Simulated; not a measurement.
# Sc (P6_3/mmc): a series of runs

Runs on Sc. Level: LDA. Tasks: single point, equation of state.

Program: an electronic-structure code. These are calculated values, not measurements. Logs are shortened: lines on timing, memory, paths and dates and some standing lists are left out, and cuts for length are marked.

## (1) Starting point

It takes space group P6_3/mmc (No. 194, hexagonal). Conventional cell: a = 3.309 Å, b = 3.309 Å, c = 5.273 Å, α = 90.00°, β = 90.00°, γ = 120.00°. Sc (site symmetry -6m2) has 12 Sc at 3.26 to 3.31 Å as nearest neighbours.

## (2) Single point, LDA, 23.50 Å³/atom (volume scaled by 0.94)

Input file input.yaml:

```yaml
crystal:
  lattice:
    - [3.2414504337, 0.0, 0.0]
    - [-1.6207252169, 2.8071784207, 0.0]
    - [0.0, 0.0, 5.1656514271]
  atoms:
    - { symbol: Sc, position: [0.6666666667, 0.3333333333, 0.75] }
    - { symbol: Sc, position: [0.3333333333, 0.6666666667, 0.25] }
kpoints:
  mp_grid: { grid: [9, 9, 5] }
scf:
  occupations: { method: fermi_dirac, width: 0.05 }
hamiltonian:
  xc: lda
  pseudopotentials: { kind: all_electron, lapw: { basis_error: 0.001 } }
output:
  forces: true
  stress: true
  eigenvalues: true
```

Potentials or basis: all-electron LAPW, scalar-relativistic.

Launch:

```
$ dft run input.yaml --threads 1 --pin off --max-ram 3072MiB --backend cpu --events-out ev --progress --plain --runs-dir out
```

The program printed:

```text
Warning: RAYON_NUM_THREADS=1 ignored (pool sized by the plan → 1); use --threads N
LAPW: plane waves up to 6.779 Å⁻¹, error target 1.0e-3 eV per atom; small_component_spin mean_spin; Sc in spheres of 1.595 Å, 11 of its electrons in bands, Dirac shells [] (how accurate: hamiltonian.pseudopotentials.lapw.basis_error, Limitations)
Engine: dft, aarch64-unknown-linux-gnu
Pseudopotentials: kind: all_electron
Pseudopotential: Sc, LAPW, valence charge 11, lapw/all_electron/scalar/gaussian/Sc, Koelling and Harmon's equation, gaussian nucleus
Functional definition: SPW92
  exchange = slater_x
  correlation = pw_c
Crystal: 2 atoms, lattice volume = 47.004 Å³
Basis set: ecut = 175.09094586061397 eV, 251 PW (Γ), exchange–correlation at level 2
Bands: 15, of which v1, the nominal top of the filled ones, is band 11 counted from 1 (10 counted from 0)
Symmetry: 24 space group operations
Space group: P63/mmc (ITA 194), of the structure as read, at distance tolerance 3.6e-5 Å
k-points: 36 of 405
Non-local potential: Sc, projectors of the file, none
Initial density: superposition of atomic densities (chi_scale 0.1, normalization cell)
Initial wavefunctions: plane waves of lowest kinetic energy (no species holds an atomic orbital)
Functional: x = slater, c = lda
iter 1 solved again at ethr=2.40e-4 eV; its pass at ethr=1.00e-1 eV (dr2=5.28e-2 eV) is discarded
SCF iter   1: F=—  HF=-41497.779973 eV  |F-HF|=—  |Δ(HF+E_count)|=         —  Δρ=1.13e-2  dr2=5.35e-2  ethr=2.40e-4  ⟨swp⟩=2.9  Hψ=4006  notcnv=0
preconditioner: auto → none  [metal: Δε(μ)=0.011 eV  Ē_g=2.638 eV  σ=0.050 eV  W_gap=0.06  n_scr=8 (ndim 8)  ℏωp=13.3 eV  f_vac=0.000  D(μ)=4.21/eV (n_scr^D=42)  sad-step TF]
SCF iter   2: F=—  HF=-41497.700249 eV  |F-HF|=—  |Δ(HF+E_count)|=   7.97e-2  Δρ=5.54e-3  dr2=1.47e-2  ethr=2.40e-4  ⟨swp⟩=2.9  Hψ=1971  notcnv=0
SCF iter   3: F=—  HF=-41497.700003 eV  |F-HF|=—  |Δ(HF+E_count)|=   2.46e-4  Δρ=2.68e-3  dr2=3.41e-3  ethr=6.66e-5  ⟨swp⟩=2.0  Hψ=1750  notcnv=0
iter 4 solved again at ethr=2.58e-8 eV; its pass at ethr=1.55e-5 eV (dr2=5.67e-6 eV) is discarded
SCF iter   4: F=—  HF=-41497.700265 eV  |F-HF|=—  |Δ(HF+E_count)|=   2.62e-4  Δρ=1.04e-4  dr2=5.69e-6  ethr=2.58e-8  ⟨swp⟩=3.0  Hψ=2934  notcnv=0
SCF iter   5: F=-41497.700264 eV  HF=-41497.700264 eV  |F-HF|=2.13e-8  |Δ(HF+E_count)|=   1.40e-6  Δρ=9.90e-6  dr2=5.17e-8  ethr=2.58e-8  ⟨swp⟩=2.9  Hψ=1854  notcnv=0
SCF 1 converged in 5 iterations: F = -41497.700264 eV  dr2 = 5.17e-8
SCF converged after 5 iterations
Free energy (F): -41497.700264 eV
Harris-Foulkes:  -41497.700264 eV  (|F-HF|=2.13e-8)
Internal energy: -41497.665313 eV  (E = F + TS)
E sigma→0 (E₀):  -41497.682789 eV
Entropy (-TS):   -0.034950 eV (-17.475 meV/atom)
Fermi energy:    9.862363 eV
--- Per-component energies (eV) ---
  E_band       = -317.476976
  E_kinetic    = 41832.738863
  E_xc         = -2031.626131
  E_electrostatic = -81298.778045  (all electrons and nuclei)
  E_smearing   = -0.034950  (= −TS)
  E_closure    = 0.000000  (closes the sum)
  E_atoms      = -41487.480998  (free atoms, spherical and without spin; not in F)
  Σ components = -41497.700264   (vs F -41497.700264, Δ=0.00e0)
  Basis errors (estimates in eV, not in F): energy 7.6e-5 per atom: plane waves 6.9e-5 (3.5e-5 summed), levels above the bands 1.5e-18, relativity 1.2e-9, radial functions 7.2e-6, core shells 8.0e-9; eigenvalues (radial functions only) 7.9e-7; not estimated: angular momenta, meshes, grids; target (lapw.basis_error) 1.0e-3; muffin-tin radii Sc 1.595 Å
--- Forces (eV/Å), atoms counted from 1 ---
  atom   1  Sc     0.00000000     0.00000000     0.00000000
  atom   2  Sc    -0.00000000    -0.00000000     0.00000000
  max |Σ_I F_I| component: 3.70e-17 eV/Å
--- Stress (GPa, compression-positive) ---
       -1.642082       0.000000       0.000000
        0.000000      -1.642082       0.000000
        0.000000       0.000000      -3.659743
  P = ⅓ Tr σ = -2.3146 GPa (-23.146 kbar)
--- Band table (eV; the first three rows and the last of 36) ---
  k-point 0: bands = ["-38.9303", "-38.8463", "-18.0698", "-17.6561", "-17.6561", "-17.5852", "-17.5852", "-17.5655", "4.6953", "8.1122", "10.5039", "11.4760", "11.4760", "11.5998", "11.9180"]
  k-point 1: bands = ["-38.9223", "-38.8544", "-18.0233", "-17.6494", "-17.6494", "-17.6154", "-17.5920", "-17.5920", "4.9675", "7.7614", "10.4036", "11.3858", "11.3858", "11.4237", "11.7747"]
  k-point 2: bands = ["-38.9014", "-38.8755", "-17.9000", "-17.7443", "-17.6317", "-17.6317", "-17.6098", "-17.6098", "5.7305", "6.7994", "10.5486", "10.9903", "11.3566", "11.3566", "11.5134"]
  k-point 35: bands = ["-38.8367", "-38.8367", "-17.9584", "-17.9584", "-17.8790", "-17.8297", "-17.6602", "-17.6602", "9.4356", "9.4508", "9.6022", "9.6022", "10.2883", "10.2883", "12.0803"]
```

It took 4.3 s on 1 thread of Arm Neoverse V1, shared host; peak memory 0.24 GiB.

Results:

```
Free energy            : -41497.7003 eV
Pressure               : -2.3 GPa
Band gap on the k mesh : none (metal or under the smearing width)
```

## (3) Single point, LDA, 24.00 Å³/atom (volume scaled by 0.96)

input.yaml, as its differences from that of step 2:

```diff
@@ -2,5 +2,5 @@
   lattice:
-    - [3.2414504337, 0.0, 0.0]
-    - [-1.6207252169, 2.8071784207, 0.0]
-    - [0.0, 0.0, 5.1656514271]
+    - [3.2642783016, 0.0, 0.0]
+    - [-1.6321391508, 2.8269479342, 0.0]
+    - [0.0, 0.0, 5.2020304526]
   atoms:
```

Potentials or basis: all-electron LAPW, scalar-relativistic.

Launch:

```
$ dft run input.yaml --threads 1 --pin off --max-ram 3072MiB --backend cpu --events-out ev --progress --plain --runs-dir out
```

Run time: 4.3 s. Hardware: 1 thread of Arm Neoverse V1, shared host; peak memory 0.24 GiB.

The run converged. Its results:

```
Free energy            : -41497.6824 eV
Pressure               : -3.4 GPa
Band gap on the k mesh : none (metal or under the smearing width)
```

## (4) Single point, LDA, 24.50 Å³/atom (volume scaled by 0.98)

input.yaml, as its differences from that of step 3:

```diff
@@ -2,5 +2,5 @@
   lattice:
-    - [3.2642783016, 0.0, 0.0]
-    - [-1.6321391508, 2.8269479342, 0.0]
-    - [0.0, 0.0, 5.2020304526]
+    - [3.2867912771, 0.0, 0.0]
+    - [-1.6433956386, 2.8464447429, 0.0]
+    - [0.0, 0.0, 5.2379076584]
   atoms:
```

Launch:

```
$ dft run input.yaml --threads 1 --pin off --max-ram 3072MiB --backend cpu --events-out ev --progress --plain --runs-dir out
```

Wall time 4.3 s (1 thread of Arm Neoverse V1, shared host); peak memory 0.24 GiB.

The run converged. Its results:

```
Free energy            : -41497.6580 eV
Pressure               : -4.4 GPa
Band gap on the k mesh : none (metal or under the smearing width)
```

## (5) Single point, LDA, 25.00 Å³/atom

input.yaml, as its differences from that of step 4:

```diff
@@ -2,5 +2,5 @@
   lattice:
-    - [3.2867912771, 0.0, 0.0]
-    - [-1.6433956386, 2.8464447429, 0.0]
-    - [0.0, 0.0, 5.2379076584]
+    - [3.309, 0.0, 0.0]
+    - [-1.6545, 2.8656780611, 0.0]
+    - [0.0, 0.0, 5.2733]
   atoms:
```

Launch:

```
$ dft run input.yaml --threads 1 --pin off --max-ram 3072MiB --backend cpu --events-out ev --progress --plain --runs-dir out
```

Run time: 4.3 s. Hardware: 1 thread of Arm Neoverse V1, shared host; peak memory 0.24 GiB.

The run converged. Its results:

- Free energy: -41497.6278 eV
- Pressure: -5.3 GPa
- Band gap on the k mesh: none (metal or under the smearing width)

## (6) Single point, LDA, 25.50 Å³/atom (volume scaled by 1.02)

input.yaml, as its differences from that of step 5:

```diff
@@ -2,5 +2,5 @@
   lattice:
-    - [3.309, 0.0, 0.0]
-    - [-1.6545, 2.8656780611, 0.0]
-    - [0.0, 0.0, 5.2733]
+    - [3.3309145459, 0.0, 0.0]
+    - [-1.665457273, 2.8846566146, 0.0]
+    - [0.0, 0.0, 5.3082235343]
   atoms:
```

Potentials or basis: all-electron LAPW, scalar-relativistic.

Launch:

```
$ dft run input.yaml --threads 1 --pin off --max-ram 3072MiB --backend cpu --events-out ev --progress --plain --runs-dir out
```

Run time: 4.9 s. Hardware: 1 thread of Arm Neoverse V1, shared host; peak memory 0.24 GiB.

Results (log left out):

```
Free energy            : -41497.5922 eV
Pressure               : -6.1 GPa
Band gap on the k mesh : none (metal or under the smearing width)
```

## (7) Single point, LDA, 26.00 Å³/atom (volume scaled by 1.04)

input.yaml, as its differences from that of step 6:

```diff
@@ -2,5 +2,5 @@
   lattice:
-    - [3.3309145459, 0.0, 0.0]
-    - [-1.665457273, 2.8846566146, 0.0]
-    - [0.0, 0.0, 5.3082235343]
+    - [3.3525444672, 0.0, 0.0]
+    - [-1.6762722336, 2.9033886759, 0.0]
+    - [0.0, 0.0, 5.3426934842]
   atoms:
```

Launch:

```
$ dft run input.yaml --threads 1 --pin off --max-ram 3072MiB --backend cpu --events-out ev --progress --plain --runs-dir out
```

Run time: 4.9 s. Hardware: 1 thread of Arm Neoverse V1, shared host; peak memory 0.24 GiB.

Results (log left out):

* Free energy: -41497.5517 eV
* Pressure: -6.8 GPa
* Band gap on the k mesh: none (metal or under the smearing width)

## (8) Single point, LDA, 26.50 Å³/atom (volume scaled by 1.06)

input.yaml, as its differences from that of step 7:

```diff
@@ -2,5 +2,5 @@
   lattice:
-    - [3.3525444672, 0.0, 0.0]
-    - [-1.6762722336, 2.9033886759, 0.0]
-    - [0.0, 0.0, 5.3426934842]
+    - [3.3738988294, 0.0, 0.0]
+    - [-1.6869494147, 2.921882096, 0.0]
+    - [0.0, 0.0, 5.3767242965]
   atoms:
```

Launch:

```
$ dft run input.yaml --threads 1 --pin off --max-ram 3072MiB --backend cpu --events-out ev --progress --plain --runs-dir out
```

Wall time 4.9 s (1 thread of Arm Neoverse V1, shared host); peak memory 0.24 GiB.

Results (log left out):

```
Free energy            : -41497.5068 eV
Pressure               : -7.5 GPa
Band gap on the k mesh : none (metal or under the smearing width)
```

## (9) Equation of state, LDA

Potentials or basis: all-electron LAPW, scalar-relativistic.

No new run: the results of the series are fitted here.

What came out:

* Equilibrium volume: 22.57 Å³/atom (rough: see the caveat)
* Bulk modulus at fixed shape and positions: 61 GPa (rough)

Energy against volume, from the lowest point:
```tsv
volume (Å³/atom)	energy (meV/atom)
23.502	0.00
24.002	8.95
24.502	21.13
25.002	36.25
25.502	54.05
26.002	74.28
26.502	96.72
```

Caveat: the minimum lies near or beyond the end of the volumes run; the cell was scaled at fixed shape and fractional positions, which overstates the stiffness of a crystal with free parameters, most of all of layers and chains.
